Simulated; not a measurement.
**Stress against strain in Zr**

```yaml
crystal:
  lattice:
    - [3.23200, 0.00000, 0.00000]
    - [-1.61600, 2.79899, 0.00000]
    - [0.00000, 0.00000, 5.14700]
  atoms:
    - { symbol: Zr, position: [0.33333, 0.66667, 0.25000] }
    - { symbol: Zr, position: [0.66667, 0.33333, 0.75000] }
```

Atom numbers follow the list: Zr1, Zr2.

The conventional cell has a = 3.232 Å, b = 3.232 Å, c = 5.147 Å, α = 90.00°, β = 90.00°, γ = 120.00°. Zr (atom 1) is surrounded by 12 Zr at 3.18 to 3.23 Å.

The cell is COD entry 9008523, as deposited and not checked against the literature; nothing was relaxed.

These are results of an electronic-structure code, DFT, PBE, all-electron LAPW, scalar-relativistic, not measurements.

Sampling and basis: a Γ-centred 13×13×7 k mesh, Fermi–Dirac smearing of 0.08 eV, basis error target 1 meV/atom, no spin polarisation.

The strain is applied along the Cartesian axes of the cell as listed (the other components stay zero). Fractional coordinates are held (clamped ions).

σ is the change of stress from the unstrained cell, whose pressure is 0.51 GPa (positive in compression); in σ tension is positive, so slopes are stress–strain coefficients at that pressure. In a metal the k mesh adds noise.

Only quantities that a quadratic follows smoothly over the whole series are listed; rougher ones are left out.

| εxx = εyy | σzz (GPa) | σxx (GPa) |
| --- | --- | --- |
| -0.0300 | -4.68 | -6.95 |
| -0.0100 | -1.42 | -2.18 |
| 0.0000 | 0.00 | 0.00 |
| 0.0100 | 1.30 | 2.03 |
| 0.0200 | 2.50 | 3.92 |
| 0.0300 | 3.61 | 5.66 |

(1) Fit the series and read off the stiffness at zero strain.

(2) One run, at εxx = εyy = -0.0200, is withheld. Predict its row.

Answers

(1) Least-squares fits y = p0 + p1 x + p2 x² to the rows give σzz (GPa): p1 = 138, p2 = -590; σxx (GPa): p1 = 210, p2 = -710. So C13 + C23 = 138 GPa and C11 + C12 = 210 GPa, for these axes.

(2) The fits give -3.00, -4.49; the run gave -2.97, -4.51.

Timing: 7 timed runs behind this (inputs of 2 atoms) took 15 to 21 s of wall time each (median 18 s), on one thread of AMD EPYC 7B13 (Zen 3) or Arm Neoverse V2 (where recorded). Some hosts were shared with other jobs. The program was a development build.
